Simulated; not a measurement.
# ZrO$_{2}$: frozen normal mode

These are results of DFT PBE, scalar-relativistic, plane waves, PAW, not measurements. Settings: plane waves to 420 eV, k-mesh 8×8×8 (Γ-centred), Gaussian smearing 0.05 eV. No spin polarisation. Energies are free energies at this smearing, counted from the undisturbed cell; pressure is positive in compression.

The undisturbed cell (relaxed at this level; this fluorite-type form isn't the usual structure):

```
CELL_PARAMETERS angstrom
0.00000 2.55790 2.55790
2.55790 0.00000 2.55790
2.55790 2.55790 0.00000
ATOMIC_POSITIONS crystal
Zr 0.00000 0.00000 0.00000
O 0.25000 0.25000 0.25000
O 0.75000 0.75000 0.75000
```

A zone-centre mode of this cell is frozen in: each atom moves by x times its row below, so x is the largest displacement.
```
atom ux uy uz
 Zr1   0.000   0.000   0.000
  O2  -0.577  -0.577  -0.577
  O3   0.577   0.577   0.577
```

| x (Å) | ΔE (meV/cell) |
| --- | --- |
| -0.3000 | 1257.2 |
| -0.2250 | 751.6 |
| -0.1500 | 354.2 |
| -0.0750 | 93.9 |
| 0.0000 | 0.0 |
| 0.0750 | 106.0 |
| 0.1500 | 451.3 |
| 0.2250 | 1082.2 |
| 0.2625 | 1520.5 |
| 0.3000 | 2049.4 |

(1) Predict the pressure (GPa) at each point.

Answers

(1)
| x (Å) | pressure (GPa) |
| --- | --- |
| -0.3000 | 13.5 |
| -0.2250 | 8.2 |
| -0.1500 | 3.9 |
| -0.0750 | 1.1 |
| 0.0000 | 0.0 |
| 0.0750 | 1.2 |
| 0.1500 | 5.1 |
| 0.2250 | 12.2 |
| 0.2625 | 17.2 |
| 0.3000 | 23.3 |

Time and hardware: 10 of the runs behind this (PBE single point; inputs of 3 atoms) needed 0.71 to 1.2 s of wall time each (median 0.94 s), on 2 threads of Arm Neoverse V2. Launch command: `dft run input.yaml --threads 2 --pin off --max-ram 5120MiB --backend cpu --events-out ev --progress --plain --runs-dir out`. The hosts were shared with other jobs. The program was a development build.
